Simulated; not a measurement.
The system is Ti2Ag.

```
Ag Ti
1.0
    -1.47266    1.47266    5.91196
     1.47266   -1.47266    5.91196
     1.47266    1.47266   -5.91196
Ag Ti
1 2
Direct
  0.00000 0.00000 0.00000
  0.67151 0.67151 0.00000
  0.32849 0.32849 0.00000
```

The cell comes from a database or a generator and needn't be the stable form of this composition.

- Program: an electronic-structure code
- Task: relaxation of cell and atoms
- Functional: PBE
- Potentials or basis: built-in PAW
- Cutoff: 420 eV (not typed: the program's choice for these potentials)
- k mesh: 13 × 13 × 13
- Occupations: fermi-dirac, width 0.05 eV
- Spin: no spin polarisation

At the start: volume 17.10 Å³/atom.

Question: Where does the relaxation end?

Answer: It ends after 6 steps and the volume is 17.38 Å³/atom (+1.6 %); space group I4/mmm (No. 139, to 0.05 Å).

Step by step:
| step | energy change (eV) | largest force (eV/Å) | volume (Å³) |
| --- | --- | --- | --- |
| 1 | 0.0000 | 0.0491 | 51.29 |
| 2 | -0.0055 | 0.0060 | 52.04 |
| 3 | -0.0059 | 0.0051 | 52.16 |
| 4 | -0.0062 | 0.0028 | 52.19 |
| 5 | -0.0063 | 0.0002 | 52.13 |
| 6 | -0.0064 | 0.0002 | 52.13 |

Final structure:
```
Ag Ti
1.0
    -1.47083    1.47083    6.02411
     1.47083   -1.47083    6.02411
     1.47083    1.47083   -6.02411
Ag Ti
1 2
Direct
  0.00000 0.00000 0.00000
  0.67231 0.67231 0.00000
  0.32769 0.32769 0.00000
```

Caveat: the plane-wave basis is chosen anew once the cell has moved, so the energies of steps on either side of that aren't comparable.

The PBE cell relaxation behind this (3 atoms in its input) needed 2.1 min (wall time) on 2 threads of Intel Xeon at 2.5 GHz (Skylake/Cascade Lake), with a peak memory of 0.56 GiB. Command: `dft run input.yaml --threads 2 --pin off --max-ram 5632MiB --backend cpu --events-out ev --progress --plain --runs-dir out`. The host was shared, so the time is rough. The program was a development build.
